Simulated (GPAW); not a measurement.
Here is a GPAW 26.7.0 calculation.

run.py

```python
from ase.dft.bandgap import bandgap
from ase.io import read, write
from ase.units import GPa
from gpaw import GPAW, PW

atoms = read('MnPd.xyz')
atoms.set_initial_magnetic_moments([0.0, 4.0])

calc = GPAW(mode=PW(600),
            xc='PBE',
            kpts={'size': (9, 9, 9), 'gamma': True},
            occupations={'name': 'fermi-dirac', 'width': 0.05},
            nbands=29,
            convergence={'density': 1e-05, 'energy': 1e-05},
            maxiter=150,
            txt='gpaw.txt')
atoms.calc = calc
energy = atoms.get_potential_energy()
forces = atoms.get_forces()
stress = atoms.get_stress()
calc.write('gs.gpw')
write('result.traj', atoms)
print(f'Energy: {energy:.6f} eV')
print('Forces (eV/A):')
print(forces.round(4))
print('Stress (GPa):', (stress / GPa).round(3))
print('Moments:', calc.get_magnetic_moments().round(3))
print('Fermi level:', round(calc.get_fermi_level(), 4), 'eV')
print(f'Gap: {bandgap(calc)[0]:.4f} eV, direct: {bandgap(calc, direct=True)[0]:.4f} eV')
```

The input MnPd.xyz:

```xyz
2
Lattice="3.1101250800 0.0000000000 0.0000000000 0.0000000000 3.1101250800 0.0000000000 0.0000000000 0.0000000000 3.1101250800" Properties=species:S:1:pos:R:3 pbc="T T T"
Pd     1.5694686394      1.5476355613      1.5244775700
Mn     0.0481665071     -0.0732652165      0.0305134372
```

Potentials or basis: GPAW PAW data sets (gpaw-data 1.2.1), pw.

Launch:

```console
$ OMP_NUM_THREADS=1 python run.py
```

Question: Estimate the net moment.

Answer: 4.33 μB per cell.

Question: Estimate the site moments.

Answer: Pd +0.33; Mn +3.79 μB.

Forces in eV/Å, atoms in the order of the input:
```
Pd   0.185 -0.357  0.332
Mn  -0.185  0.357 -0.332
```

The PBE single point behind this (2 atoms in its input) took 10 min (wall time) on one thread of Arm Neoverse V1. The host was shared, so the time is rough.
